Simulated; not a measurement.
Relax this structure to zero stress and force, keeping its symmetry:

```yaml
crystal:
  lattice:
    - [0.00000, 2.32000, 2.32000]
    - [2.32000, 0.00000, 2.32000]
    - [2.32000, 2.32000, 0.00000]
  atoms:
    - { symbol: Na, position: [0.00000, 0.00000, 0.00000] }
    - { symbol: F, position: [0.50000, 0.50000, 0.50000] }
```

Theory: DFT PBE, scalar-relativistic, plane waves, PAW.

Plane waves to 420 eV, a k mesh through Γ of 8×8×8 on the computed 2-atom cell and Gaussian smearing (0.02 eV); no spin polarisation.

Task: What does it relax to?

Result: The volume goes up by 0.49 Å³/atom to 12.97 Å³/atom, and the energy falls by 3.0 meV/atom. Final structure:
```cif
data_structure
_symmetry_space_group_name_H-M 'Fm-3m'
_symmetry_Int_Tables_number 225
_cell_length_a 4.6995
_cell_length_b 4.6995
_cell_length_c 4.6995
_cell_angle_alpha 90.000
_cell_angle_beta 90.000
_cell_angle_gamma 90.000
_cell_volume 103.79
loop_
_atom_site_label
_atom_site_type_symbol
_atom_site_symmetry_multiplicity
_atom_site_Wyckoff_symbol
_atom_site_fract_x
_atom_site_fract_y
_atom_site_fract_z
_atom_site_occupancy
Na1 Na 4 a 0.00000 0.00000 0.00000 1
F1 F 4 b 0.50000 0.00000 0.00000 1
```

Course of the relaxation (steps run on the plane waves of an earlier cell, and the basis is chosen afresh near the end, so energy and pressure can step there; trial steps that raised the energy were taken back; energies are free energies):

```
step E − E_final (meV/atom) P (GPa) V (Å³/atom)
   1                     3.0     1.92        12.49
   2                     1.9     1.11        12.66
   3                     1.7     0.03        12.91
   4                     0.1     0.28        12.91
   5                     0.2     0.04        12.97
   6                     0.0     0.05        12.97
```

Cost: a run of the PBE cell relaxation behind this (2 atoms in its input) needed 4.7 s (wall time) on one thread of Arm Neoverse V1. Command: `dft run input.yaml --threads 1 --pin off --max-ram 2560MiB --backend cpu --events-out ev --progress --plain --runs-dir out`. The host was shared, and the program was a development build.
